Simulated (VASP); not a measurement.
Crystal: CaZn3.

```
Zn Ca
1.0
     4.33484    0.00000    0.00000
     0.00000    4.33484    0.00000
     0.00000    0.00000    4.33484
Zn Ca
3 1
Cartesian
  0.0000 2.1674 2.1674
  2.1674 0.0000 2.1674
  2.1674 2.1674 0.0000
  0.0000 0.0000 0.0000
```

The cell comes from a database or a generator and needn't be the stable form of this composition.

| Item | Value |
| --- | --- |
| Program | VASP 6.6.1 |
| Task | single point |
| Functional | PBE |
| Potentials or basis | VASP PAW PBE potentials, release 64 (Zn, Ca_sv) |
| Cutoff | 520 eV |
| k mesh | 6 × 6 × 6 |
| Occupations | fermi-dirac, width 0.05 eV |
| Spin | no spin polarisation |

On this cell: pressure 0.1 GPa; largest force zero by symmetry; band gap on the k mesh none (metal or under the smearing width).

The same run follows on a disturbed copy (atoms moved at random, drawn with an rms of 0.05 Å):

```xyz
4
Lattice="4.3348 0.0000 0.0000 0.0000 4.3348 0.0000 0.0000 0.0000 4.3348" Properties=species:S:1:pos:R:3 pbc="T T T"
Zn   -0.0745    2.1621    2.1539
Zn    2.2322    0.0059    2.1625
Zn    2.1087    2.1747   -0.0524
Ca   -0.0020   -0.0085    0.0034
```

Problem. What changes?

Solution. The energy (extrapolated to zero smearing) moves by +2.7 meV/atom; pressure 0.1 GPa; largest force 0.175 eV/Å; band gap on the k mesh none (metal or under the smearing width).

Forces in eV/Å, atoms in the order of the input:
```
Zn   0.028 -0.008  0.036
Zn  -0.174 -0.003  0.016
Zn   0.121 -0.039  0.014
Ca   0.025  0.049 -0.066
```

Stress tensor (GPa, compression positive):
```
 0.19 -0.02 -0.05
-0.02  0.14  0.00
-0.05  0.00  0.12
```

Time and hardware: of two timed runs behind this (PBE single point; inputs of 4 atoms), the shorter took 31 s of wall time and the longer 2 min, on one MPI rank of Intel Xeon Platinum 8488C (Sapphire Rapids). Launch command: `mpirun -np 1 vasp_std > vasp.out`. The hosts were shared with other jobs, which can slow a run.
